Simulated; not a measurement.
## O-17 NMR of the central transition in CaTi4Pd3O12

Cell: a refined structure from the COD whose atoms were relaxed with PBE, the cell held.

Space group Im-3 (No. 204); a = 7.4978 Å.

| site | Wyckoff | site symmetry | x | y | z |
| --- | --- | --- | --- | --- | --- |
| Ca | 2a | m-3. | 0.0000 | 0.0000 | 0.0000 |
| Ti | 8c | .-3. | 0.2500 | 0.2500 | 0.2500 |
| Pd | 6b | mmm.. | 0.5000 | 0.0000 | 0.0000 |
| O | 24g | m.. | 0.2944 | 0.1782 | 0.0000 |

One atom of each set is listed; the run and its k-mesh use a cell of 20 atoms with edges of 6.49, 6.49, 6.49 Å.

Method: Kohn–Sham DFT, PBE, plane waves and PAW, scalar-relativistic, 420 eV cutoff, Γ-centred 4×4×4 k-points, Fermi–Dirac smearing 0.02 eV.

O-17 has I = 5/2 and Q = -25.58 mb (Pyykkö 2018); at 9.4 T its Larmor frequency is ν₀ = 54.3 MHz. Only the quadrupole interaction is simulated: positions count from each site's isotropic chemical shift, and J coupling is left out, as are shift anisotropy and dipolar coupling, which fast spinning averages.

Simulated pattern of one O site (fast magic-angle spinning, Gaussian broadening 0.1 kHz):

offset (kHz), height and a bar:
```
   -4.062          0 
   -3.879          4 #
   -3.695          8 ##
   -3.512          9 ###
   -3.329         16 #####
   -3.145         23 #######
   -2.962         25 #######
   -2.779         27 ########
   -2.595         30 #########
   -2.412         34 ##########
   -2.228         45 ##############
   -2.045        100 ##############################
   -1.862         76 #######################
   -1.678         72 ######################
   -1.495         87 ##########################
   -1.312         73 ######################
   -1.128         56 #################
   -0.945         48 ##############
   -0.761         43 #############
   -0.578         39 ############
   -0.395         36 ###########
   -0.211         33 ##########
   -0.028         11 ###
    0.156          0
```

Q: Which |C_Q| and η does the pattern imply?

A: The pattern spans 3.83 kHz before broadening and its centre of gravity is at -1.66 kHz, which fixes P_Q; the places of the horns and steps fix η. That gives P_Q = 3.88 MHz, |C_Q| = 3.61 MHz and η = 0.67. The sign of C_Q can't be read from the pattern.

At O V_zz points along its one bond to Pd (within 1°).

At this cell the principal stresses reach 5 GPa in size with PBE, which can matter for small gradients. Without spin–orbit coupling (the program notes it for Pd) the gradients can shift by some per cent, and by up to a factor of two, as the program warns.

Time and hardware: the run behind this (20 atoms in its input) took 65 s of wall time on one thread of Arm Neoverse V1. The command was `dft run input.yaml --threads 1 --pin off --max-ram 2560MiB --backend cpu --events-out ev --progress --plain --runs-dir out`. The host was shared with other jobs. The program was a development build.
